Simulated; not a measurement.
The system is GeAs.

```xyz
2
Lattice="-1.8666 1.8666 3.0290 1.8666 -1.8666 3.0290 1.8666 1.8666 -3.0290" Properties=species:S:1:pos:R:3 pbc="T T T"
As   -0.0315    0.0186    2.5365
Ge    0.0166   -0.0252    5.9660
```

The cell comes from a database or a generator and needn't be the stable form of this composition.

The cell isn't the ideal one: atoms moved at random, drawn with an rms of 0.15 Å.

```yaml
Program: an electronic-structure code
Task: relaxation of the atoms
Functional: LDA
Potentials_or_basis: built-in PAW
Cutoff: "420 eV (not typed: the program's choice for these potentials)"
k_mesh: 6 × 6 × 8
Occupations: gaussian, width 0.02 eV
Spin: collinear spin, ferromagnetic start
Starting_moments: "[0.5, 0.0] μB"
```

At the start: volume 21.11 Å³/atom.

Problem. Where does the relaxation end?

Solution. Over 4 steps the energy falls by 18.5 meV/atom; space group I4mm (No. 107, to 0.05 Å); moment 0.00 μB per cell.

The path:
| step | energy change (eV) | largest force (eV/Å) |
| --- | --- | --- |
| 1 | 0.0000 | 0.5687 |
| 2 | -0.0343 | 0.1332 |
| 3 | -0.0371 | 0.0099 |
| 4 | -0.0371 | 0.0099 |

Final structure:
```cif
data_structure
_symmetry_space_group_name_H-M 'P 1'
_symmetry_Int_Tables_number 1
_cell_length_a 4.0179
_cell_length_b 4.0179
_cell_length_c 4.0179
_cell_angle_alpha 124.635
_cell_angle_beta 124.635
_cell_angle_gamma 82.143
_cell_volume 42.21
loop_
_atom_site_label
_atom_site_type_symbol
_atom_site_fract_x
_atom_site_fract_y
_atom_site_fract_z
_atom_site_occupancy
As1 As 0.41010 0.40883 0.99950 1
Ge1 Ge 0.99164 0.99068 0.99473 1
```

Caveat: the PAW data sets come from PBE, with cores solved anew for the run's functional, which leaves a small shift of forces and pressure; the starting moments weren't kept; the thresholds are loose for stress.

The LDA relaxation behind this (2 atoms in its input) took 78 s of wall time on one thread of Intel Xeon at 2.6 GHz (Ice Lake), with a peak memory of 0.59 GiB. Command: `dft run input.yaml --threads 1 --pin off --max-ram 2560MiB --backend cpu --events-out ev --progress --plain --runs-dir out`. The host was shared, so the time is rough. The program was a development build.
